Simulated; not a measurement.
Computed with DFT PBE, scalar-relativistic, plane waves, PAW. Settings: cutoff 420 eV, Γ-centred meshes spaced at most about 0.3 Å⁻¹, and about 0.25 Å⁻¹ or finer for metals (2π included), Gaussian smearing. No spin polarisation in the final relaxations.

These are static total energies at zero pressure.

Two relaxed structures of Sr2SnO4:

A.

```yaml
crystal:
  lattice:
    - [5.00333, 0.00000, 0.00000]
    - [0.00000, 5.00333, 0.00000]
    - [0.00000, 0.00000, 6.25847]
  atoms:
    - { symbol: Sr, position: [0.00000, 0.00000, 0.00000] }
    - { symbol: Sr, position: [0.50000, 0.50000, 0.50000] }
    - { symbol: Sn, position: [0.50000, 0.50000, 0.00000] }
    - { symbol: O, position: [0.63672, 0.00000, 0.50000] }
    - { symbol: O, position: [0.36328, 0.00000, 0.50000] }
    - { symbol: O, position: [0.00000, 0.36328, 0.50000] }
    - { symbol: O, position: [0.00000, 0.63672, 0.50000] }
```

B.

```yaml
crystal:
  lattice:
    - [5.83748, 0.00000, 0.00000]
    - [0.00000, 5.83748, 0.00000]
    - [0.00000, 0.00000, 4.58369]
  atoms:
    - { symbol: Sr, position: [0.50000, 0.00000, 0.00000] }
    - { symbol: Sr, position: [0.00000, 0.50000, 0.00000] }
    - { symbol: Sn, position: [0.00000, 0.00000, 0.50000] }
    - { symbol: O, position: [0.12925, 0.50000, 0.50000] }
    - { symbol: O, position: [0.87075, 0.50000, 0.50000] }
    - { symbol: O, position: [0.50000, 0.12925, 0.50000] }
    - { symbol: O, position: [0.50000, 0.87075, 0.50000] }
```

Question: Which form is favoured at zero pressure, and by what margin per atom?

Answer: B is lower, by 0.32 eV/atom. A has space group P4/mmm (No. 123), 22.4 Å³/atom and no gap on its mesh; B has space group P4/mmm (No. 123), 22.3 Å³/atom and no gap. Counting O atoms around Sn and Sr (those within 1.25 times the shortest such distance or 1.15 times the sum of covalent radii; a plus sign parts nearer from farther groups; the shortest distance is added where it is long for a bond; a slash parts the counts of unlike sites), A has Sr 8/8+8 from 3.6 Å, Sn 16 from 4.1 Å and B has Sr 4, Sn 8 from 3.0 Å. A and B both hold O–O pairs. In A, around Sr on its first site lie 4 Sn at 3.54 Å and 8 O at 3.62 Å; Sn has 2 Sr at 3.13 Å and 4 Sr at 3.54 Å; O is surrounded by 1 O at 1.37 Å, 2 O at 2.57 Å, 2 Sr at 2.59 Å, 2 Sr at 3.62 Å and 5 O at 3.64–3.67 Å; 1 more site not described. In B, Sr is surrounded by 4 O at 2.41 Å and 4 Sn at 3.71 Å; Sn has 8 O at 3.01 Å and 8 Sr at 3.71 Å; O has 1 O at 1.51 Å, 2 Sr at 2.41 Å and 2 Sn at 3.01 Å. Both come from invented guesses. A third cell relaxed alike, in I4/mmm (a cell as deposited in COD), lies 1.43 eV/atom below the lower of the two.

Cells relaxed within their symmetry can be saddle points.

Run times: 3 of the runs behind this (PBE cell relaxation; inputs of 7 atoms) needed 69 s to 4.1 min of wall time each, on one thread of Intel Xeon at 2.7 GHz. Launch command: `dft run input.yaml --threads 1 --pin off --max-ram 2560MiB --backend cpu --events-out ev --progress --plain --runs-dir out`. The hosts were shared, and the program was a development build.
